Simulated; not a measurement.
Property card for HfGe₂

Computed with DFT PBE, scalar-relativistic, plane waves, PAW.

Cutoff 420 eV; k points 10×10×10 on the computed 6-atom cell (Γ-centred); Gaussian smearing, width 0.10 eV; no spin polarisation.

The structure is relaxed at this level of theory with its symmetry kept. Whether it is the stable form of this composition wasn't checked.

```cif
data_structure
_symmetry_space_group_name_H-M 'Cmcm'
_symmetry_Int_Tables_number 63
_cell_length_a 3.8358
_cell_length_b 14.9784
_cell_length_c 3.7916
_cell_angle_alpha 90.000
_cell_angle_beta 90.000
_cell_angle_gamma 90.000
_cell_volume 217.84
loop_
_atom_site_label
_atom_site_type_symbol
_atom_site_symmetry_multiplicity
_atom_site_Wyckoff_symbol
_atom_site_fract_x
_atom_site_fract_y
_atom_site_fract_z
_atom_site_occupancy
Hf1 Hf 4 c 0.00000 0.10482 0.75000 1
Ge1 Ge 4 c 0.50000 0.24977 0.75000 1
Ge2 Ge 4 c 0.00000 0.43888 0.75000 1
```

```
Space group                                                       : Cmcm (No. 63)
Volume per atom                                                   : 122.5 bohr³
Formation energy from the elements' standard states (uncorrected) : -0.469 eV/atom
Kohn–Sham band gap                                                : none (metal)
Density of states at the Fermi level                              : 1.18 states/eV per cell
Löwdin character within 0.5 eV of the Fermi level                 : Hf 5d 47 %, Ge 4p 38 %, Ge 4s 10 %
Bader charges (e)                                                 : Hf (2 in the cell) 1.39, Ge (2 in the cell) -0.52, Ge (2 in the cell) -0.87
```

Spin-orbit coupling is left out, which matters for the bands of heavy elements.

Cost: 1 run of about 10 core-minutes, on Arm Neoverse N1 (shared hosts).